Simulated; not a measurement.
## LuCd3: N interstitial

Level of theory: PBEsol, no spin polarisation, scalar-relativistic; plane waves to 420 eV (PAW set soft_2), k-mesh 3×3×2 shifted by half a step.

The relaxed host crystal (no gap at this level of theory):

```
Lu Cd
1.0
     3.53646   -5.20357    0.00000
     3.53646    5.20357    0.00000
     0.00000    0.00000    4.72525
Lu Cd
2 6
Direct
  0.62846 0.37154 0.25000
  0.37154 0.62846 0.75000
  0.11665 0.31018 0.25000
  0.88335 0.68982 0.75000
  0.31018 0.11665 0.75000
  0.68982 0.88335 0.25000
  0.17901 0.82099 0.25000
  0.82099 0.17901 0.75000
```

Supercell of 32 atoms, rows of the matrix [[1,1,-1],[-1,-1,-1],[-1,1,0]] times the cell vectors; N interstitial at (0.000, 0.000, 0.000) in fractions of the cell above. Atoms are relaxed at the host's cell, from a start shaken by 0.05 Å near the defect.

Distances from the added N (Å), by shell of the perfect crystal:

```
shell      perfect crystal    relaxed, charge 0
 6 Cd  2.18 (2.17 to 2.21)  2.28 (2.26 to 2.29)
```

```json
{"charge": "0", "gap of the cell on the mesh (eV)": "0.00"}
```

Formation energy of the neutral defect: 2.39 eV, taking atoms from and to the elements' standard states (no corrections for gases), so it belongs to those chemical potentials alone.

Caveats: small supercell, so energies and levels can be off by tenths of an eV; one random start near the defect, so other minima are possible.

Wall times, where recorded: PBEsol single point (32 atoms), 14 s; PBEsol cell relaxation (8 atoms), 55 s; PBEsol relaxation (33 atoms), 5.7 min. They ran on 8 threads of Intel Xeon Platinum 8375C (Ice Lake). Launch command: `dft run input.yaml --threads 8 --pin off --max-ram 14336MiB --backend cpu --events-out ev --progress --plain --runs-dir out`. Each time covers all that its run computed. The machines were shared with other jobs. The program was a development build.
